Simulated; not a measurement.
AlGa3Au2: course of a relaxation

Computed with an electronic-structure code, DFT PBE, scalar-relativistic, plane waves, PAW. (420 eV cutoff, 8×8×6 k-mesh, Gaussian smearing of 0.10 eV, no spin polarisation)

What was changed: 3 of 4 Al sites taken by Ga, cell and atoms relaxed.

Spin–orbit coupling is left out, which can shift energies with elements as heavy as these.

Input:

```yaml
crystal:
  lattice:
    - [3.0880116934, 3.0880116934, 0.0]
    - [-3.0880116934, 3.0880116934, 0.0]
    - [0.0, 0.0, 6.1760233869]
  atoms:
    - { symbol: Ga, position: [0.5, 0.0, 0.25] }
    - { symbol: Ga, position: [0.0, 0.5, 0.75] }
    - { symbol: Ga, position: [0.5, 0.0, 0.75] }
    - { symbol: Al, position: [0.0, 0.5, 0.25] }
    - { symbol: Au, position: [0.5, 0.5, 0.5] }
    - { symbol: Au, position: [0.0, 0.0, 0.0] }
basis:
  ecutwfc: 420
kpoints:
  mp_grid: { grid: [8, 8, 6] }
hamiltonian:
  xc: pbe
scf:
  occupations: { method: gaussian, width: 0.1 }
output:
  forces: true
  stress: true
  eigenvalues: true
relax:
  adjacent_minimum: "off"
  f_tol: 0.015
  max_steps: 60
  cell: { stress_tol: 0.15 }
```

F is the free energy. Steps run on the plane waves of an earlier cell, but the last one, and at times one on the way, on a freshly chosen basis, so a repeated geometry can differ a little in energy.

Steps:

| step | F − F(1) (eV) | largest force component (eV/Å) | V (Å³/atom) | P (GPa) |
| --- | --- | --- | --- | --- |
| 1 | 0.0000 | 0.392 | 19.631 | -0.64 |
| 2 | -0.0235 | 0.034 | 19.416 | 0.23 |
| 3 | -0.0239 | 0.006 | 19.508 | -0.12 |
| 4 | -0.0236 | 0.006 | 19.508 | -0.12 |

Relaxed structure:

```yaml
crystal:
  lattice:
    - [3.08874, 3.08874, 0.00000]
    - [-3.08874, 3.08874, 0.00000]
    - [0.00000, 0.00000, 6.13444]
  atoms:
    - { symbol: Ga, position: [0.50000, 0.00000, 0.25000] }
    - { symbol: Ga, position: [0.00000, 0.50000, 0.75000] }
    - { symbol: Ga, position: [0.50000, 0.00000, 0.75000] }
    - { symbol: Al, position: [0.00000, 0.50000, 0.25000] }
    - { symbol: Au, position: [0.50000, 0.50000, 0.49108] }
    - { symbol: Au, position: [0.00000, 0.00000, 0.00892] }
```

Symmetry: P-4m2, No. 115, tetragonal system. The conventional cell has a = 4.368 Å, b = 4.368 Å, c = 6.134 Å, α = 90.00°, β = 90.00°, γ = 90.00°. Around Ga (site symmetry -4m2) lie 4 Au at 2.64 Å. Ga (site symmetry -4m2) has 4 Au at 2.70 Å and 2 Al at 3.07 Å and 4 Ga at 3.09 Å as nearest neighbours. Ga (site symmetry -4m2) is surrounded by 4 Au at 2.70 Å and 6 Ga at 3.07 to 3.09 Å. Around Al (site symmetry -4m2) lie 4 Au at 2.64 Å. Au (site symmetry 2mm) has 6 Ga at 2.64 to 2.70 Å and 2 Al at 2.64 Å as nearest neighbours.

The run converged. The run took roughly 2.2 core-minutes.